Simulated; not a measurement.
Ti₃O₅ — field gradients at the nuclei

The cell is a Materials Project structure (computed, not necessarily an observed phase), taken as it stands.

```cif
data_Ti3O5
_symmetry_space_group_name_H-M 'C2/m'
_symmetry_Int_Tables_number 12
_cell_length_a 9.7262
_cell_length_b 3.8370
_cell_length_c 9.3142
_cell_angle_alpha 90.000
_cell_angle_beta 91.155
_cell_angle_gamma 90.000
loop_
_atom_site_label
_atom_site_type_symbol
_atom_site_symmetry_multiplicity
_atom_site_Wyckoff_symbol
_atom_site_fract_x
_atom_site_fract_y
_atom_site_fract_z
Ti1 Ti 4 i 0.9437 0.0000 0.6391
Ti3 Ti 4 i 0.8694 0.0000 0.9555
Ti5 Ti 4 i 0.2208 0.0000 0.7368
O7 O 4 i 0.5874 0.0000 0.3405
O9 O 4 i 0.6736 0.0000 0.0551
O11 O 4 i 0.8707 0.0000 0.4426
O13 O 4 i 0.2418 0.0000 0.2436
O15 O 4 i 0.0430 0.0000 0.8465
```

One atom of each set is listed; the run and its k-mesh use a cell of 16 atoms with edges of 5.23, 5.23, 9.31 Å.

The numbers come from a DFT calculation (PBE, plane waves and PAW (field gradients read without the response of the frozen cores, which leaves them typically 4 to 6 % off), scalar-relativistic, 420 eV cutoff, Γ-centred 9×9×4 k-points, Fermi–Dirac smearing 0.05 eV).

C_Q = eQV_zz/h, which is 24.18 MHz for Q = 1 b and V_zz = 10²¹ V/m²; η = (V_xx − V_yy)/V_zz.

47Ti: I = 5/2, Q = 302.0 mb; ¹⁷O: I = 5/2, Q = -25.58 mb. Q values from Pyykkö, Mol. Phys. 116, 1328 (2018).

| site | atoms | first shell | V_zz (10²¹ V/m²) | η | C_Q (MHz) |
| --- | --- | --- | --- | --- | --- |
| Ti1 | 2 | 6 O at 1.95–2.14 Å | -2.23 | 0.20 | -16.3 |
| Ti3 | 2 | 6 O at 1.97–2.14 Å | 0.69 | 0.65 | 5.03 |
| Ti5 | 2 | 6 O at 1.88–2.17 Å | 0.30 | 0.81 | 2.20 |
| O7 | 2 | 3 Ti at 1.95–2.01 Å | -2.71 | 0.44 | 1.68 |
| O9 | 2 | 4 Ti at 1.97–2.17 Å | 0.54 | 0.40 | -0.337 |
| O11 | 2 | 3 Ti at 1.88–1.97 Å | -1.41 | 0.20 | 0.871 |
| O13 | 2 | 4 Ti at 1.96–2.13 Å | -0.92 | 0.73 | 0.571 |
| O15 | 2 | 4 Ti at 1.99–2.14 Å | -3.20 | 0.30 | 1.98 |

At O7 and O11 V_zz stands upright on the plane through its three neighbours (within 9°) in each case.

The run finds no gap above 0.1 eV (a metal, or nearly one), so the gradients can move by 10 % or more with the k-mesh. Semilocal functionals can leave a metal where correlation in the d or f shell opens a gap in the real compound, and that would change the values at and beside Ti.

The run took 30 s of wall time (30 s of CPU time) and 1.1 GiB at its peak, on 1 thread of AMD EPYC 9R45 (Zen 5) (x86_64; 16 cores open to the job, memory cap 3.0 GiB, no GPU), a shared host with a load of 0.2 a core.
